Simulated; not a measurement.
The system is MgS (Niningerite).

```
CELL_PARAMETERS angstrom
0.00000 2.60165 2.60165
2.60165 0.00000 2.60165
2.60165 2.60165 0.00000
ATOMIC_POSITIONS crystal
S 0.50000 0.50000 0.50000
Mg 0.00000 0.00000 0.00000
```

| Quantity | Value |
| --- | --- |
| Program | unnamed code |
| Task | relaxation of cell and atoms |
| Functional | RPBE |
| Dispersion | D3(BJ) |
| Potentials or basis | built-in PAW |
| Cutoff | 420 eV (not typed: the program's choice for these potentials) |
| k mesh | 9 × 9 × 9 |
| Occupations | fermi-dirac, width 0.05 eV |
| Spin | no spin polarisation |

At the start: volume 17.61 Å³/atom.

Question: Where does the relaxation end?

Answer: It ends after 5 steps and the volume is 14.87 Å³/atom (-15.6 %); space group Fm-3m (No. 225, to 0.05 Å).

Step by step:
| step | energy change (eV) | largest force (eV/Å) | volume (Å³) |
| --- | --- | --- | --- |
| 1 | 0.0000 | 0.0000 | 35.22 |
| 2 | -0.2566 | 0.0000 | 30.33 |
| 3 | -0.2603 | 0.0000 | 29.56 |
| 4 | -0.2606 | 0.0000 | 29.74 |
| 5 | -0.2602 | 0.0000 | 29.74 |

Final structure:
```xyz
2
Lattice="0.0000 2.4591 2.4591 2.4591 0.0000 2.4591 2.4591 2.4591 0.0000" Properties=species:S:1:pos:R:3 pbc="T T T"
S     2.4591    2.4591    2.4591
Mg    0.0000    0.0000    0.0000
```

Caveat: the volume moved by over 15 %; the plane-wave basis is chosen anew once the cell has moved, so the energies of steps on either side of that aren't comparable; the volume moved by -16 % from the deposited cell, more than functionals usually miss; the PAW data sets come from PBE, with cores solved anew for the run's functional, which leaves a small shift of forces and pressure.

The RPBE+D3(BJ) cell relaxation behind this (2 atoms in its input) needed 2.4 s of wall time on 2 threads of Intel Xeon Platinum 8488C (Sapphire Rapids), with a peak memory of 0.36 GiB. The command was `dft run input.yaml --threads 2 --pin off --max-ram 5632MiB --backend cpu --events-out ev --progress --plain --runs-dir out`. The host was shared, so the time is rough. The program was a development build.
